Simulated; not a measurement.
# MgSe (Fm-3m): notebook, part 2 of 2

Earlier steps stand in the parts before.

## 4. Single point, PBE, 19.03 Å³/atom (volume scaled by 0.94)

Input file input.yaml:

```yaml
crystal:
  lattice:
    - [0.0, 2.6698619393, 2.6698619393]
    - [2.6698619393, 0.0, 2.6698619393]
    - [2.6698619393, 2.6698619393, 0.0]
  atoms:
    - { symbol: Se, position: [0.5, 0.5, 0.5] }
    - { symbol: Mg, position: [0.0, 0.0, 0.0] }
kpoints:
  mp_grid: { grid: [8, 8, 8] }
scf:
  occupations: { method: fermi_dirac, width: 0.05 }
hamiltonian:
  xc: pbe
  pseudopotentials: { kind: all_electron, lapw: { basis_error: 0.0005 } }
output:
  forces: true
  stress: true
  eigenvalues: true
```

Potentials or basis: all-electron LAPW, scalar-relativistic.

Run with:

```console
$ dft run input.yaml --threads 1 --pin off --max-ram 2560MiB --backend cpu --events-out ev --progress --plain --runs-dir out
```

Standard output:

```text
Warning: RAYON_NUM_THREADS=1 ignored (pool sized by the plan → 1); use --threads N
LAPW: plane waves up to 7.644 Å⁻¹, error target 5.0e-4 eV per atom; small_component_spin mean_spin; Mg in spheres of 1.269 Å, 10 of its electrons in bands, Dirac shells []; Se in spheres of 1.401 Å, 24 of its electrons in bands, Dirac shells [] (how accurate: hamiltonian.pseudopotentials.lapw.basis_error, Limitations)
Engine: dft, aarch64-unknown-linux-gnu
Pseudopotentials: kind: all_electron
Pseudopotential: Se, LAPW, valence charge 24, lapw/all_electron/scalar/gaussian/Se, Koelling and Harmon's equation, gaussian nucleus
Pseudopotential: Mg, LAPW, valence charge 10, lapw/all_electron/scalar/gaussian/Mg, Koelling and Harmon's equation, gaussian nucleus
Functional definition: PBE
  parameter kappa = 0.804
  parameter beta = 0.06672455060314922
  exchange = pbe_x(kappa = kappa, mu = beta*pi^2/3)
  correlation = pbe_c(beta = beta)
Crystal: 2 atoms, lattice volume = 38.062 Å³
Basis set: ecut = 222.61202320358527 eV, 283 PW (Γ), exchange–correlation at level 2
Bands: 21, of which v1, the nominal top of the filled ones, is band 17 counted from 1 (16 counted from 0)
Symmetry: 48 space group operations
Space group: Fm-3m (ITA 225), of the structure as read, at distance tolerance 3.4e-5 Å
k-points: 29 of 512
Non-local potential: Se, projectors of the file, none
Non-local potential: Mg, projectors of the file, none
Initial density: superposition of atomic densities (chi_scale 0.1, normalization cell, long waves kept (reshape's long-wave potential 0.00 eV rms))
Initial wavefunctions: plane waves of lowest kinetic energy (no species holds an atomic orbital)
Functional: x = pbe(κ = 0.804, μ = 0.2195149727645171), c = pbe(β = 0.06672455060314922)
iter 1 solved again at ethr=2.01e-3 eV; its pass at ethr=1.00e-1 eV (dr2=6.83e-1 eV) is discarded
SCF iter   1: F=—  HF=-71579.726937 eV  |F-HF|=—  |Δ(HF+E_count)|=         —  Δρ=3.18e-2  dr2=6.83e-1  ethr=2.01e-3  ⟨swp⟩=2.0  Hψ=4018  notcnv=0
preconditioner: auto → none  [insulator: Δε(μ)=2.668 eV  Ē_g=12.030 eV  σ=0.050 eV  W_gap=1.00  n_scr=14 (ndim 8)  ℏωp=17.0 eV  f_vac=0.000  D(μ)=0.00/eV (n_scr^D=0)  ε∞_Penn≈3.0]
iter 2 solved again at ethr=1.01e-4 eV; its pass at ethr=2.01e-3 eV (dr2=3.43e-2 eV) is discarded
SCF iter   2: F=—  HF=-71579.462543 eV  |F-HF|=—  |Δ(HF+E_count)|=   2.64e-1  Δρ=7.90e-3  dr2=3.43e-2  ethr=1.01e-4  ⟨swp⟩=2.0  Hψ=3112  notcnv=0
SCF iter   3: F=—  HF=-71579.458821 eV  |F-HF|=—  |Δ(HF+E_count)|=         —  Δρ=3.17e-3  dr2=5.30e-3  ethr=1.01e-4  ⟨swp⟩=2.0  Hψ=1849  notcnv=0
the basis was enlarged: its passes take 327.8 KiB over the memory plan, 1 of 1 planned eigensolver slots
SCF iter   4: F=—  HF=-71579.459326 eV  |F-HF|=—  |Δ(HF+E_count)|=   5.05e-4  Δρ=7.24e-4  dr2=1.66e-4  ethr=1.56e-5  ⟨swp⟩=2.0  Hψ=1746  notcnv=0
SCF iter   5: F=—  HF=-71579.459465 eV  |F-HF|=—  |Δ(HF+E_count)|=   1.39e-4  Δρ=1.43e-4  dr2=7.30e-6  ethr=4.88e-7  ⟨swp⟩=3.0  Hψ=1813  notcnv=0
SCF iter   6: F=—  HF=-71579.459473 eV  |F-HF|=—  |Δ(HF+E_count)|=   7.96e-6  Δρ=1.45e-5  dr2=7.79e-8  ethr=2.15e-8  ⟨swp⟩=3.0  Hψ=1794  notcnv=0
SCF iter   7: F=-71579.459473 eV  HF=-71579.459473 eV  |F-HF|=3.39e-9  |Δ(HF+E_count)|=   4.19e-8  Δρ=2.16e-6  dr2=1.18e-9  ethr=2.29e-10  ⟨swp⟩=3.0  Hψ=1819  notcnv=0
SCF 1 converged in 7 iterations: F = -71579.459473 eV  dr2 = 1.18e-9
SCF converged after 7 iterations
Free energy (F): -71579.459473 eV
Harris-Foulkes:  -71579.459473 eV  (|F-HF|=3.39e-9)
Internal energy: -71579.459473 eV  (E = F + TS)
E sigma→0 (E₀):  -71579.459473 eV
Fermi energy:    9.796810 eV
--- Per-component energies (eV) ---
  E_band       = -1893.737619
  E_kinetic    = 73158.264484
  E_xc         = -2846.189118
  E_electrostatic = -141891.534838  (all electrons and nuclei)
  E_smearing   = -0.000000  (= −TS)
  E_closure    = 0.000000  (closes the sum)
  E_atoms      = -71572.061437  (free atoms, spherical and without spin; not in F)
  Σ components = -71579.459473   (vs F -71579.459473, Δ=0.00e0)
  Basis errors (estimates in eV, not in F): energy 2.0e-4 per atom: plane waves 1.8e-4 (9.5e-5 summed), levels above the bands 9.0e-63, relativity 2.7e-8, radial functions 2.3e-5, core shells 1.4e-14; eigenvalues (radial functions only) 1.6e-6; not estimated: angular momenta, meshes, grids; target (lapw.basis_error) 5.0e-4; muffin-tin radii Mg 1.269 Å, Se 1.401 Å
--- Forces (eV/Å), atoms counted from 1 ---
  atom   1  Se     0.00000000    -0.00000000     0.00000000
  atom   2  Mg    -0.00000000    -0.00000000    -0.00000000
  max |Σ_I F_I| component: 6.90e-31 eV/Å
--- Stress (GPa, compression-positive) ---
        6.843503      -0.000000       0.000000
       -0.000000       6.843503       0.000000
        0.000000       0.000000       6.843503
  P = ⅓ Tr σ = 6.8435 GPa (68.435 kbar)
--- Band table (eV; the first three rows and the last of 29) ---
  k-point 0: bands = ["-197.7646", "-137.2323", "-137.2323", "-137.2323", "-66.4343", "-37.4621", "-37.4621", "-37.4548", "-37.4548", "-37.4548", "-33.1889", "-33.1889", "-33.1889", "-4.4888", "8.8179", "8.8179", "8.8179", "11.8571", "16.2165", "16.2165", "16.2165"]
  k-point 1: bands = ["-197.7646", "-137.2323", "-137.2323", "-137.2323", "-66.4343", "-37.4621", "-37.4621", "-37.4548", "-37.4547", "-37.4547", "-33.1897", "-33.1889", "-33.1889", "-4.3404", "7.5576", "8.7025", "8.7025", "12.7901", "15.9532", "16.4784", "16.4784"]
  k-point 2: bands = ["-197.7646", "-137.2323", "-137.2323", "-137.2323", "-66.4342", "-37.4622", "-37.4622", "-37.4547", "-37.4546", "-37.4546", "-33.1914", "-33.1890", "-33.1890", "-3.9393", "5.6362", "8.4546", "8.4546", "13.1519", "15.9910", "15.9910", "16.9494"]
  k-point 28: bands = ["-197.7646", "-137.2323", "-137.2323", "-137.2323", "-66.4341", "-37.4622", "-37.4620", "-37.4545", "-37.4545", "-37.4539", "-33.1920", "-33.1920", "-33.1905", "-2.8029", "5.2191", "5.2191", "6.0788", "13.6141", "16.0441", "16.4824", "16.4824"]
```

Run time: 5.7 s. Hardware: 1 thread of Arm Neoverse V1, shared host; peak memory 0.26 GiB.

What came out:

| Property | Result |
| --- | --- |
| Free energy | -71579.4595 eV |
| Pressure | 6.8 GPa |
| Band gap on the k mesh | 1.92 eV, indirect (least direct gap 3.04 eV) |

## 5. Single point, PBE, 19.44 Å³/atom (volume scaled by 0.96)

input.yaml: that of step 4 with these lines changed.

```diff
@@ -2,5 +2,5 @@
   lattice:
-    - [0.0, 2.6698619393, 2.6698619393]
-    - [2.6698619393, 0.0, 2.6698619393]
-    - [2.6698619393, 2.6698619393, 0.0]
+    - [0.0, 2.6886644034, 2.6886644034]
+    - [2.6886644034, 0.0, 2.6886644034]
+    - [2.6886644034, 2.6886644034, 0.0]
   atoms:
```

Run with:

```console
$ dft run input.yaml --threads 1 --pin off --max-ram 2560MiB --backend cpu --events-out ev --progress --plain --runs-dir out
```

Wall time 5.5 s (1 thread of Arm Neoverse V1, shared host); peak memory 0.26 GiB.

It converged, with:

| Item | Value |
| --- | --- |
| Free energy | -71579.4895 eV |
| Pressure | 5.1 GPa |
| Band gap on the k mesh | 1.89 eV, indirect (least direct gap 2.89 eV) |

## 6. Single point, PBE, 19.84 Å³/atom (volume scaled by 0.98)

input.yaml: that of step 5 with these lines changed.

```diff
@@ -2,5 +2,5 @@
   lattice:
-    - [0.0, 2.6886644034, 2.6886644034]
-    - [2.6886644034, 0.0, 2.6886644034]
-    - [2.6886644034, 2.6886644034, 0.0]
+    - [0.0, 2.7072075025, 2.7072075025]
+    - [2.7072075025, 0.0, 2.7072075025]
+    - [2.7072075025, 2.7072075025, 0.0]
   atoms:
```

Potentials or basis: all-electron LAPW, scalar-relativistic.

Run with:

```console
$ dft run input.yaml --threads 1 --pin off --max-ram 2560MiB --backend cpu --events-out ev --progress --plain --runs-dir out
```

Wall time 5.6 s (1 thread of Arm Neoverse V1, shared host); peak memory 0.26 GiB.

The run converged. Its results:

```yaml
Free_energy: -71579.5110 eV
Pressure: 3.5 GPa
Band_gap_on_the_k_mesh: 1.85 eV, indirect (least direct gap 2.74 eV)
```

## 7. Single point, PBE, 20.25 Å³/atom

input.yaml: that of step 6 with these lines changed.

```diff
@@ -2,5 +2,5 @@
   lattice:
-    - [0.0, 2.7072075025, 2.7072075025]
-    - [2.7072075025, 0.0, 2.7072075025]
-    - [2.7072075025, 2.7072075025, 0.0]
+    - [0.0, 2.7255, 2.7255]
+    - [2.7255, 0.0, 2.7255]
+    - [2.7255, 2.7255, 0.0]
   atoms:
```

Run with:

```console
$ dft run input.yaml --threads 1 --pin off --max-ram 2560MiB --backend cpu --events-out ev --progress --plain --runs-dir out
```

Run time: 5.5 s. Hardware: 1 thread of Arm Neoverse V1, shared host; peak memory 0.26 GiB.

It converged, with:

| Quantity | Value |
| --- | --- |
| Free energy | -71579.5248 eV |
| Pressure | 2.0 GPa |
| Band gap on the k mesh | 1.82 eV, indirect (least direct gap 2.60 eV) |

## 8. Single point, PBE, 20.65 Å³/atom (volume scaled by 1.02)

input.yaml: that of step 7 with these lines changed.

```diff
@@ -2,5 +2,5 @@
   lattice:
-    - [0.0, 2.7255, 2.7255]
-    - [2.7255, 0.0, 2.7255]
-    - [2.7255, 2.7255, 0.0]
+    - [0.0, 2.7435501949, 2.7435501949]
+    - [2.7435501949, 0.0, 2.7435501949]
+    - [2.7435501949, 2.7435501949, 0.0]
   atoms:
```

Run with:

```console
$ dft run input.yaml --threads 1 --pin off --max-ram 2560MiB --backend cpu --events-out ev --progress --plain --runs-dir out
```

Run time: 5.3 s. Hardware: 1 thread of Arm Neoverse V1, shared host; peak memory 0.26 GiB.

It converged, with:

```
Free energy            : -71579.5317 eV
Pressure               : 0.7 GPa
Band gap on the k mesh : 1.79 eV, indirect (least direct gap 2.47 eV)
```

## 9. Single point, PBE, 21.06 Å³/atom (volume scaled by 1.04)

input.yaml: that of step 8 with these lines changed.

```diff
@@ -2,5 +2,5 @@
   lattice:
-    - [0.0, 2.7435501949, 2.7435501949]
-    - [2.7435501949, 0.0, 2.7435501949]
-    - [2.7435501949, 2.7435501949, 0.0]
+    - [0.0, 2.7613659551, 2.7613659551]
+    - [2.7613659551, 0.0, 2.7613659551]
+    - [2.7613659551, 2.7613659551, 0.0]
   atoms:
```

Potentials or basis: all-electron LAPW, scalar-relativistic.

Run with:

```console
$ dft run input.yaml --threads 1 --pin off --max-ram 2560MiB --backend cpu --events-out ev --progress --plain --runs-dir out
```

It took 5.5 s on 1 thread of Arm Neoverse V1, shared host; peak memory 0.26 GiB.

Results (log left out):

| Item | Value |
| --- | --- |
| Free energy | -71579.5322 eV |
| Pressure | -0.5 GPa |
| Band gap on the k mesh | 1.75 eV, indirect (least direct gap 2.35 eV) |

## 10. Single point, PBE, 21.46 Å³/atom (volume scaled by 1.06)

input.yaml: that of step 9 with these lines changed.

```diff
@@ -2,5 +2,5 @@
   lattice:
-    - [0.0, 2.7613659551, 2.7613659551]
-    - [2.7613659551, 0.0, 2.7613659551]
-    - [2.7613659551, 2.7613659551, 0.0]
+    - [0.0, 2.7789547475, 2.7789547475]
+    - [2.7789547475, 0.0, 2.7789547475]
+    - [2.7789547475, 2.7789547475, 0.0]
   atoms:
```

Run with:

```console
$ dft run input.yaml --threads 1 --pin off --max-ram 2560MiB --backend cpu --events-out ev --progress --plain --runs-dir out
```

Wall time 6 s (1 thread of Arm Neoverse V1, shared host); peak memory 0.26 GiB.

The run converged. Its results:

```yaml
Free_energy: -71579.5271 eV
Pressure: -1.5 GPa
Band_gap_on_the_k_mesh: 1.72 eV, indirect (least direct gap 2.23 eV)
```
